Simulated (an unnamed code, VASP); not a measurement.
Given: the input of a run of VASP 6.6.1 on SnO2 (Cassiterite).

The input INCAR:

```
ALGO = Fast ; EDIFF = 1E-6
ENCUT = 520 ; GGA = PE
ISIF = 2 ; ISMEAR = -1
LASPH = True ; LCHARG = True
LELF = True ; LREAL = False
LVHAR = True ; LWAVE = False
NBANDS = 35 ; NELM = 100
PREC = Accurate ; SIGMA = 0.05
```

File KPOINTS:

```
k-points
0
Gamma
  6 6 8
```

The input POSCAR:

```
SnO2
1.0
    4.8309255526      0.0000000000      0.0000000000
    0.0000000000      4.8309255526      0.0000000000
    0.0000000000      0.0000000000      3.2489962586
Sn O
2 4
Direct
    0.5000000000      0.5000000000      0.5000000000
    0.0000000000      0.0000000000      0.0000000000
    0.8071000000      0.1929000000      0.5000000000
    0.6929000000      0.6929000000      0.0000000000
    0.1929000000      0.8071000000      0.5000000000
    0.3071000000      0.3071000000      0.0000000000
```

Potentials or basis: VASP PAW PBE potentials, release 64 (Sn_d, O).

The run is started by

```console
$ cat potpaw_PBE.64/Sn_d/POTCAR potpaw_PBE.64/O/POTCAR > POTCAR
$ mpirun -np 1 vasp_std > vasp.out
```

Question: Set up the same calculation for the unnamed code. Potentials there: unnamed-code PAW earlier set.

Answer: As run (the cutoff follows the program's own potentials):

File input.yaml:

```yaml
crystal:
  lattice:
    - [4.8309255526, 0.0, 0.0]
    - [0.0, 4.8309255526, 0.0]
    - [0.0, 0.0, 3.2489962586]
  atoms:
    - { symbol: Sn, position: [0.5, 0.5, 0.5] }
    - { symbol: Sn, position: [0.0, 0.0, 0.0] }
    - { symbol: O, position: [0.8071, 0.1929, 0.5] }
    - { symbol: O, position: [0.6929, 0.6929, 0.0] }
    - { symbol: O, position: [0.1929, 0.8071, 0.5] }
    - { symbol: O, position: [0.3071, 0.3071, 0.0] }
hamiltonian:
  xc: pbe
  pseudopotentials: { kind: paw, level: accurate }
kpoints:
  mp_grid: { grid: [6, 6, 8] }
scf:
  occupations: { method: fermi_dirac, width: 0.05 }
output:
  forces: true
  stress: true
  eigenvalues: true
```

Potentials or basis: unnamed-code PAW earlier set.

Run with:

```bash
$ dft run input.yaml --threads 2 --pin off --max-ram 5120MiB --backend cpu --events-out ev --progress --plain --runs-dir out
```

Both were run:

|  | VASP | unnamed code | unnamed code less VASP |
| --- | --- | --- | --- |
| gap on the k mesh at the Fermi level (eV) | 0.62 | 0.63 | +0.015 |
| least direct gap on the mesh (eV) | 0.62 | 0.63 | +0.015 |
| pressure (GPa) | -0.3 | -0.9 | -0.59 |
| largest component of the traceless stress (GPa) | 0.27 | 0.48 | +0.208 |
| rms of the force components (eV/Å) | 0.031 | 0.022 | -0.0088 |

Atom by atom the forces differ by 0.009 eV/Å (rms over components). With one functional, cell and mesh, what is left measures potentials, basis and numerics. The two sets of potentials don't hold the same shells in valence.

Caveats: spin-orbit coupling is left out, which moves the levels of the heavy elements.

How long it took:

|  | VASP | unnamed code |
| --- | --- | --- |
| wall time | not given | 3.8 s |
| run on | 1 core | 2 threads |
| processor | Intel Xeon Platinum 8488C (Sapphire Rapids) | AMD EPYC 9R45 (Zen 5) |
| launch command | `mpirun -np 1 vasp_std > vasp.out` | `dft run input.yaml --threads 2 --pin off --max-ram 5120MiB --backend cpu --events-out ev --progress --plain --runs-dir out` |

Each run was timed once on a shared host, so it is rough. A time includes anything else that the run computed. The unnamed code was a development build.
